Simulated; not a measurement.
Choice of functional: SnAs

```
CELL_PARAMETERS angstrom
0.00000 2.87687 2.87687
2.87687 0.00000 2.87687
2.87687 2.87687 0.00000
ATOMIC_POSITIONS crystal
Sn 0.50000 0.50000 0.50000
As 0.00000 0.00000 0.00000
```

Atom numbers follow the list: Sn1, As2.

Structure from Materials Project entry mp-2182 (possibly hypothetical), not relaxed further.

No spin–orbit coupling, which matters for the heavy atoms here.

One fixed cell is solved with several functionals by full-potential LAPW, scalar-relativistically. A positive pressure means that the functional wants a larger cell.

Sampling and basis: a Γ-centred 11×11×11 k mesh, Fermi–Dirac smearing of 0.03 eV, basis error target 1 meV/atom, no spin polarisation.

Order the settings by the pressure that they give at this fixed cell, lowest first.
A. PBEsol
B. r²SCAN
C. PBE
D. LDA

D (-3.10 GPa), A (-1.51 GPa), B (-0.15 GPa), C (1.75 GPa).

```json
{"setting": "PBE", "P (GPa)": "1.75", "lowest level at Γ above −25 eV, from the valence-band top or, without a gap, the Fermi level (eV)": "-21.62"}
{"setting": "LDA", "P (GPa)": "-3.10", "lowest level at Γ above −25 eV, from the valence-band top or, without a gap, the Fermi level (eV)": "-21.44"}
{"setting": "PBEsol", "P (GPa)": "-1.51", "lowest level at Γ above −25 eV, from the valence-band top or, without a gap, the Fermi level (eV)": "-21.50"}
{"setting": "r²SCAN", "P (GPa)": "-0.15", "lowest level at Γ above −25 eV, from the valence-band top or, without a gap, the Fermi level (eV)": "-22.48"}
```

Time and hardware: 4 timed runs behind this (inputs of 2 atoms) needed 14 to 38 s of wall time each, on one thread (processor not recorded). The program was a development build.
